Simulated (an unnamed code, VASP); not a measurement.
**AlN in VASP and in the unnamed code**

```
CELL_PARAMETERS angstrom
3.11300 0.00000 0.00000
-1.55650 2.69594 0.00000
0.00000 0.00000 4.98100
ATOMIC_POSITIONS crystal
Al 0.33333 0.66667 0.99901
Al 0.66667 0.33333 0.49901
N 0.33333 0.66667 0.38099
N 0.66667 0.33333 0.88099
```

Alike in both runs: functional PBE; k mesh 10 × 10 × 6; occupations fermi-dirac, width 0.02 eV; no spin polarisation.

The unnamed code relaxed the structure, and its values are those at the end. VASP's run is a single point on that final structure, the one shown.

|  | VASP | unnamed code |
| --- | --- | --- |
| version | VASP 6.6.1 | unnamed code |
| potentials or method | VASP PAW PBE potentials, release 64 (Al, N) | plane-wave PAW, scalar-relativistic |
| plane-wave cutoff (eV) | 520 | 420 |
| valence electrons in the cell | 16 | 16 |

The unnamed code gave:

* gap on the k mesh at the Fermi level (eV): 4.18
* pressure (GPa): 3.7

Task: What did VASP give for the same quantities?

Result: gap on the k mesh at the Fermi level (eV): 4.19; pressure (GPa): 3.4.

The unnamed code warned: «stress_scf_threshold_loose».

A k mesh can miss the band edges. PBE gaps usually lie below the measured ones, often by a third to a half.

Time and hardware:

- unnamed code: 9.8 s of wall time on 1 thread of an Arm Neoverse V2, started by `dft run input.yaml --threads 1 --pin off --max-ram 2560MiB --backend cpu --events-out ev --progress --plain --runs-dir out`.

Each time is that of a single run on a shared host, so it is rough. The unnamed code's time covers its whole relaxation, of 4 steps. The unnamed code was a development build.
